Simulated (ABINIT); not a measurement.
Runs of ABINIT 10.8.3 (patched build) on PIr2. The structure is cubic, space group Fm-3m (No. 225). The conventional cell has a = 5.535 Å, b = 5.535 Å, c = 5.535 Å, α = 90.00°, β = 90.00°, γ = 90.00°. Ir (site symmetry -43m) is surrounded by 4 P at 2.40 Å. P (site symmetry m-3m) is surrounded by 8 Ir at 2.40 Å. 

| task | level | potentials or basis | k mesh | mesh quality | gap on the mesh (eV) | pressure (GPa) | V0 of scaled cells (Å³/atom) | B0 (GPa) |
| --- | --- | --- | --- | --- | --- | --- | --- | --- |
| equation of state | LDA | JTH PAW LDA v2.0 | 8 × 8 × 8 | not flagged | - | - | (a) | 319 |
| single point | LDA | JTH PAW LDA v2.0 | 10 × 10 × 10 | not flagged | none | -5.3 | - | - |
| equation of state | RPBE | JTH PAW PBE v2.0 | 8 × 8 × 8 | not flagged | - | - | (b) | 268 |
| band structure | AM05 | JTH PAW PBE v2.0 | 8 × 8 × 8 | not flagged | none | -2.0 | - | - |
| equation of state | WC | JTH PAW PBE v2.0 | 8 × 8 × 8 | not flagged | - | - | 14.25 | (c) |
| single point | LDA | JTH PAW LDA v2.0 | 5 × 5 × 5 | coarse | none | -5.0 | - | - |

Alike in all rows: no spin polarisation; cell as given; cutoff (eV) 544; smearing fermi-dirac 0.05 eV.

Question: Estimate the missing entries.

Answer: (a) 13.90; (b) 14.70; (c) 300.

Caveats: some runs use coarse meshes; pressures at fixed basis lie under the slope of the energies (some runs); the PAW data sets were made with another functional, which shifts forces and pressure a little (some runs); spin-orbit coupling is left out, which moves the levels of the heavy elements (some runs).

A k mesh can miss the band edges, and the runs leave out spin-orbit coupling on Ir.

A gap of «none» marks a metal or a gap under the smearing width.

Runs at the PBE level aren't shown here.

Wall-clock times with 3 atoms in the input: LDA single point (2 runs), 11 to 53 s each; AM05 band structure, 1.8 min; LDA equation of state, 2.9 min; WC equation of state, 3.2 min; RPBE equation of state, 3.2 min. They ran on one thread of Arm Neoverse V1. Launch command: `abinit run.abi > log 2>&1`. This isn't a like-for-like benchmark. The hosts were shared, so the times are rough.
